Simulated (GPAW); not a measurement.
The system is LiCl.

```xyz
2
Lattice="0.0000 2.5648 2.5648 2.5648 0.0000 2.5648 2.5648 2.5648 0.0000" Properties=species:S:1:pos:R:3 pbc="T T T"
Cl    2.5648    2.5648    2.5648
Li    0.0000    0.0000    0.0000
```

```yaml
Program: GPAW 26.7.0
Task: relaxation of cell and atoms
Functional: BLYP
Potentials_or_basis: PAW data sets generated in the run's folder for this functional
Cutoff: 800 eV
Basis: pw
k_mesh: 9 × 9 × 9
Occupations: fermi-dirac, width 0.05 eV
Spin: no spin polarisation
```

At the start: pressure 1.7 GPa; volume 16.87 Å³/atom.

Q: How do energy, volume and symmetry change on relaxing?

A: Over 3 steps the energy falls by 4.9 meV/atom and the volume is 17.73 Å³/atom (+5.1 %); space group Fm-3m (No. 225, to 0.05 Å).

Step by step:
| step | energy change (eV) | largest force (eV/Å) | pressure (GPa) | volume (Å³) |
| --- | --- | --- | --- | --- |
| 1 | 0.0000 | 0.0000 | 1.74 | 33.74 |
| 2 | -0.0014 | 0.0000 | 1.59 | 33.87 |
| 3 | -0.0098 | 0.0000 | 0.09 | 35.46 |

Final structure:
```cif
data_structure
_symmetry_space_group_name_H-M 'P 1'
_symmetry_Int_Tables_number 1
_cell_length_a 3.6878
_cell_length_b 3.6878
_cell_length_c 3.6878
_cell_angle_alpha 60.000
_cell_angle_beta 60.000
_cell_angle_gamma 60.000
_cell_volume 35.46
loop_
_atom_site_label
_atom_site_type_symbol
_atom_site_fract_x
_atom_site_fract_y
_atom_site_fract_z
_atom_site_occupancy
Cl1 Cl 0.50000 0.50000 0.50000 1
Li1 Li 0.00000 0.00000 0.00000 1
```

Caveat: the real-space grid changes only in steps as the cell moves.

Timing: the BLYP cell relaxation behind this (2 atoms in its input) took 37 s of wall time on one thread of Intel Xeon Platinum 8259CL (Skylake/Cascade Lake). The host was shared with other jobs, which can slow a run.
